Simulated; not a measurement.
**BN: a faulty run and its cure**

Someone meant to compute BN with PBE, plane waves and PAW and wrote this input.

```yaml
crystal:
  lattice:
    - [0.0, 3.49531583, 2.16609124]
    - [1.2516321, 0.0, 2.16609124]
    - [1.2516321, 3.49531583, 0.0]
  atoms:
    - { symbol: B, position: [4.865e-05, 4.865e-05, 0.99995135] }
    - { symbol: "N", position: [0.66665134, 0.66665134, 0.33334866] }
basis:
  ecutwfc: 420
kpoints:
  mp_grid: { grid: [12, 12, 12] }
hamiltonian:
  xc: pbe
  hubbard: { sites: [{ species: B, l: d, u_eff: 4.0 }] }
scf:
  occupations: { method: gaussian, width: 0.02 }
output:
  forces: true
  stress: true
  eigenvalues: true
```

Command:

```bash
dft run input.yaml --threads 1 --pin off --max-ram 2560MiB --backend cpu --events-out ev --progress --plain --runs-dir out
```

From the log:

```text
Error: inconsistent input (hamiltonian.hubbard.sites[].l, hamiltonian.hubbard.sites[].shell): the file of B doesn't list 3d, and it can't be added: PBE doesn't bind the shell 3d of the free atom, whose level lies at +0.67 eV. Type an atom or ion with it (hamiltonian.pseudopotentials.projection_atoms), take another file or name another shell
```

Problem. What is wrong, and how is it cured?

Solution. The fault is a Hubbard U on a shell that the atom lacks. The term needs an orbital to project on. The cure is the entry removed.

Fix:

```diff
 hamiltonian:
-  hubbard: { sites: [{ species: B, l: d, u_eff: 4.0 }] }
```

The mended run converges, with a pressure of 3.23 GPa, a largest force of 0.010 eV/Å, a gap on the mesh of 3.85 eV.

The mended run took 7.4 s on 1 thread of Arm Neoverse V1, on a shared host, peak memory 0.34 GiB.

This form isn't the usual stable structure of the compound.